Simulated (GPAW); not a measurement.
SiC (Moissanite):

```
CELL_PARAMETERS angstrom
3.07600 0.00000 0.00000
-1.53800 2.66389 0.00000
0.00000 0.00000 5.04800
ATOMIC_POSITIONS crystal
Si 0.66667 0.33333 0.50000
Si 0.33333 0.66667 0.00000
C 0.66667 0.33333 0.88500
C 0.33333 0.66667 0.38500
```

| Item | Value |
| --- | --- |
| Program | GPAW 26.7.0 |
| Task | relaxation of cell and atoms |
| Functional | PBEsol |
| Dispersion | D3(BJ) |
| Potentials or basis | PAW data sets generated in the run's folder for this functional |
| Cutoff | 800 eV |
| Basis | pw |
| k mesh | 7 × 7 × 4 |
| Occupations | fermi-dirac, width 0.05 eV |
| Spin | no spin polarisation |

At the start: pressure -2.3 GPa; volume 10.34 Å³/atom.

Problem. How do energy, volume and symmetry change on relaxing?

Solution. Over 27 steps the energy falls by 9.9 meV/atom and the volume is 10.23 Å³/atom (-1.1 %); space group P6_3mc (No. 186, to 0.05 Å).

Step by step:
```csv
step,energy change (eV),largest force (eV/Å),pressure (GPa),volume (Å³)
1,0.0000,0.7580,-2.33,41.36
2,-0.0207,0.5227,-2.23,41.32
3,-0.0377,0.0803,-1.87,41.22
4,-0.0295,0.4343,-0.97,41.07
5,-0.0314,0.3884,-0.95,41.06
6,-0.0345,0.3027,-0.92,41.05
7,-0.0375,0.1878,-0.85,41.04
8,-0.0393,0.0575,-0.75,41.02
9,-0.0394,0.0728,-0.59,40.99
10,-0.0394,0.0711,-0.58,40.99
11,-0.0394,0.0679,-0.57,40.99
12,-0.0395,0.0631,-0.56,40.99
13,-0.0395,0.0568,-0.55,40.98
14,-0.0396,0.0493,-0.53,40.98
15,-0.0396,0.0407,-0.51,40.98
16,-0.0396,0.0312,-0.48,40.97
17,-0.0397,0.0201,-0.44,40.96
18,-0.0397,0.0076,-0.40,40.96
19,-0.0397,0.0056,-0.34,40.95
20,-0.0397,0.0176,-0.27,40.93
21,-0.0397,0.0269,-0.19,40.92
22,-0.0397,0.0265,-0.19,40.92
23,-0.0397,0.0256,-0.19,40.92
24,-0.0397,0.0243,-0.18,40.92
25,-0.0397,0.0226,-0.18,40.92
26,-0.0397,0.0206,-0.18,40.92
27,-0.0397,0.0182,-0.17,40.92
```

Final structure:
```cif
data_structure
_symmetry_space_group_name_H-M 'P 1'
_symmetry_Int_Tables_number 1
_cell_length_a 3.0656
_cell_length_b 3.0656
_cell_length_c 5.0272
_cell_angle_alpha 90.000
_cell_angle_beta 90.000
_cell_angle_gamma 120.000
_cell_volume 40.92
loop_
_atom_site_label
_atom_site_type_symbol
_atom_site_fract_x
_atom_site_fract_y
_atom_site_fract_z
_atom_site_occupancy
Si1 Si 0.66667 0.33333 0.50466 1
Si2 Si 0.33333 0.66667 0.00466 1
C1 C 0.66667 0.33333 0.88034 1
C2 C 0.33333 0.66667 0.38034 1
```

Caveat: the real-space grid changes only in steps as the cell moves.

Run time: the PBEsol+D3(BJ) cell relaxation behind this (4 atoms in its input) took 4.3 min of wall time on one thread of Arm Neoverse V2. The host was shared with other jobs, which can slow a run.
